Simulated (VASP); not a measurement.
Crystal: BW.

```
W B
1.0
     1.58091   -4.24112    0.00000
     1.58091    4.24112    0.00000
     0.00000    0.00000    3.09513
W B
2 2
Direct
  0.14461 0.85539 0.25000
  0.85539 0.14461 0.75000
  0.43898 0.56102 0.25000
  0.56102 0.43898 0.75000
```

The cell comes from a database or a generator and needn't be the stable form of this composition.

```yaml
Program: VASP 6.6.1
Task: single point
Functional: PBE
Potentials_or_basis: VASP PAW PBE potentials, release 64 (W_sv, B)
Cutoff: 520 eV
k_mesh: 9 × 9 × 9
Occupations: fermi-dirac, width 0.05 eV
Spin: no spin polarisation
```

On this cell: pressure 4.5 GPa; largest force 0.033 eV/Å; band gap on the k mesh none (metal or under the smearing width).

The same run follows on a disturbed copy (atoms moved at random, drawn with an rms of 0.05 Å):

```xyz
4
Lattice="1.5809 -4.2411 0.0000 1.5809 4.2411 0.0000 0.0000 0.0000 3.0951" Properties=species:S:1:pos:R:3 pbc="T T T"
W     1.5908    2.9973    0.7898
W     1.5535   -3.0682    2.3083
B     1.5791    0.4827    0.7685
B     1.5358   -0.4699    2.2857
```

Problem. What does the disturbed cell give?

Solution. The energy (extrapolated to zero smearing) moves by +21.9 meV/atom; pressure 6.3 GPa; largest force 1.261 eV/Å; band gap on the k mesh none (metal or under the smearing width).

Forces on the atoms (eV/Å):
```
W   -0.555 -0.372 -0.545
W    0.186  1.117  0.200
B   -0.131  0.264 -0.223
B    0.500 -1.009  0.568
```

Stress tensor (GPa, compression positive):
```
 6.10 -0.25  0.43
-0.25  8.31  0.36
 0.43  0.36  4.34
```

Run times: of two timed runs behind this (PBE single point; inputs of 4 atoms), the shorter needed 2 min of wall time and the longer 4.6 min, on one MPI rank of Intel Xeon Platinum 8488C (Sapphire Rapids). Launch command: `mpirun -np 1 vasp_std > vasp.out`. The hosts were shared with other jobs, which can slow a run.
